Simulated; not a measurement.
## Structure search for Lu2Se3

These are results of DFT PBE, scalar-relativistic, plane waves, PAW, not measurements. All cells share a 420 eV cutoff and Γ-centred k meshes spaced at most about 0.3 Å⁻¹ (about 0.25 or finer for metals, 2π included). No spin polarisation.

Energies over the elements count from the elements' standard structures at the same level, with no fitted energy shifts.

All energies are static (0 K, no zero-point motion). Larger cells and other orderings weren't all tried, so the list isn't exhaustive. No dispersion correction is applied, so the spacing and binding between layers, chains or molecules are poorly described (P-3m1, R-3m, P-6m2), and this can change margins and order among such cells. Kohn–Sham gaps at this level usually fall short of measured ones. The zero gap of P6/mmm at 34.4 Å³/atom, Pm-3m may come from the functional, which often closes small gaps. The reference form of Se is held partly by dispersion forces, which this level lacks.

Invented guesses and database cells were relaxed alike, and ends that match in structure were merged. ΔE counts from the first row. Coordination counts Se atoms around Lu (those within 1.25 times the shortest such distance or 1.15 times the sum of covalent radii; a plus sign parts nearer from farther groups; the shortest distance is added where it is long for a bond; a slash parts the counts of unlike sites). The ends were matched against large subsets of the Crystallography Open Database and the Materials Project, so a missing match doesn't prove that a structure is unreported.

```tsv
#	reached from	type and space group	atoms	Å³/atom	coordination	ΔE (meV/atom)	gap on mesh (eV)	in databases
1	a Materials Project cell	Fddd (No. 70)	20	27.5	Lu 6	0	1.28	Materials Project
2	In2Au3 type (P-3m1)	P-3m1 (No. 164)	5	30.1	Lu 3+3	68	1.94	no match
3	Li3Ga2 type (R-3m)	R-3m (No. 166)	5	31.1	Lu 3+3	68	1.91	no match
4	La2O3 type (P321), changed on relaxing	P-62m (No. 189)	5	30.5	Lu 6	167	1.23	no match
5	random cell	P6/mmm (No. 191)	5	34.4	Lu 6	201	0.00	no match
6	random cell	P-6m2 (No. 187)	5	39.9	Lu 4	395	1.73	no match
7	random cell	Pm-3m (No. 221)	5	28.9	Lu 6/12 from 3.7 Å	926	0.00	no match
8	random cell	P6/mmm (No. 191)	5	36.8	Lu 6/12 from 4.3 Å	1855	0.00	no match
```

The lowest: Space group Fddd (No. 70), orthorhombic, a = 8.073 Å, b = 11.329 Å, c = 24.045 Å. Lu on its first site is surrounded by 6 Se at 2.80–2.84 Å; around Lu on its second site lie 6 Se at 2.81–2.83 Å; Se on a site of symmetry 2 is surrounded by 4 Lu at 2.81–2.83 Å; Se on a site of symmetry 1 has 4 Lu at 2.80–2.84 Å. Its energy over the elements is −1.810 eV/atom. It lies below the elements, which doesn't yet make it stable against other compounds or structures. Materials Project cells can be hypothetical, and an observed structure of this formula, if there is one, may be missing.

Space group Fddd:1 (No. 70). a = 8.073 Å, b = 11.329 Å, c = 24.045 Å, α = 90.00°, β = 90.00°, γ = 90.00°
```json
{"atom": "Lu", "site": "16g", "symmetry": "..2", "x": "0.7500", "y": "0.2500", "z": "0.3335"}
{"atom": "Lu", "site": "16g", "symmetry": "..2", "x": "0.7500", "y": "0.7500", "z": "0.4978"}
{"atom": "Se", "site": "16e", "symmetry": "2..", "x": "0.5058", "y": "0.2500", "z": "0.2500"}
{"atom": "Se", "site": "32h", "symmetry": "1", "x": "0.9933", "y": "0.2473", "z": "0.4186"}
```

The second: Space group P-3m1 (No. 164), trigonal, a = 4.051 Å, c = 10.605 Å. Lu is surrounded by 3 Se at 2.71 Å and 3 Se at 2.99 Å; Se on a site of symmetry 3m is surrounded by 3 Lu at 2.71 Å; around Se on a site of symmetry -3m lie 6 Lu at 2.99 Å. Counting Se atoms around Lu, the first has Lu 6 and the second has Lu 3+3. Cells relaxed within their symmetry can be saddle points. Some candidate types were left out of the draw beforehand, so a known form may be missing.
